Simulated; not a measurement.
GaP (F-43m): LDA against PBEsol and r²SCAN

```
Ga P
1.0
     0.00000    2.69569    2.69569
     2.69569    0.00000    2.69569
     2.69569    2.69569    0.00000
Ga P
1 1
Direct
  0.00000 0.00000 0.00000
  0.75000 0.75000 0.75000
```

This cell (19.59 Å³ an atom) was relaxed by PAW under LDA, and each functional gets its own cell relaxed so. Quantity: harmonic phonons by finite displacements (no LO-TO term; negative means unstable), on a 2×2×2 q mesh.

Runs: (1) LDA, all-electron LAPW, scalar-relativistic; k mesh 6×6×6, fixed occupations, basis error target 1 meV/atom. (2) PBEsol, all-electron LAPW, scalar-relativistic; k mesh 8×8×8, fixed occupations, basis error target 0.5 meV/atom. (3) r²SCAN, all-electron LAPW, scalar-relativistic; k mesh 8×8×8, fixed occupations, basis error target 1 meV/atom.

Under LDA: highest mode = 371 cm⁻¹, lowest at L = 78.5 cm⁻¹, lowest at X = 102 cm⁻¹, highest at Γ = 365 cm⁻¹.

Which way does PBEsol move the volume, and by how much?

a = 5.439 Å, 20.11 Å³ an atom: 2.6 % larger.

What does PBEsol give for these quantities?

```
    quantity        LDA     PBEsol     change
highest mode   371 cm⁻¹   363 cm⁻¹       -2 %
 lowest at L  78.5 cm⁻¹  77.8 cm⁻¹  under 1 %
 lowest at X   102 cm⁻¹  99.5 cm⁻¹       -2 %
highest at Γ   365 cm⁻¹   357 cm⁻¹       -2 %
```

Which way does r²SCAN move the volume, and by how much?

a = 5.451 Å, 20.24 Å³ an atom: 3.3 % larger.

What does r²SCAN give for these quantities?

| quantity | LDA | r²SCAN | change |
| --- | --- | --- | --- |
| highest mode | 371 cm⁻¹ | 372 cm⁻¹ | under 1 % |
| lowest at L | 78.5 cm⁻¹ | 84.3 cm⁻¹ | +7 % |
| lowest at X | 102 cm⁻¹ | 109 cm⁻¹ | +7 % |
| highest at Γ | 365 cm⁻¹ | 360 cm⁻¹ | -1 % |

Wall-clock times, where recorded: LDA phonon run, 2.1 min on 2 threads of Intel Xeon Platinum 8488C (Sapphire Rapids); r2SCAN phonon run, 4.1 min on 2 threads of Intel Xeon 6975P-C (Granite Rapids); PBEsol phonon run, 7.9 min on 2 threads of Arm Neoverse V2. Launch command: `dft run input.yaml --threads 2 --pin off --max-ram 5120MiB --backend cpu --events-out ev --progress --plain --runs-dir out`. The times give a sense of scale, and aren't a controlled comparison. The hosts were shared with other jobs. The program was a development build.
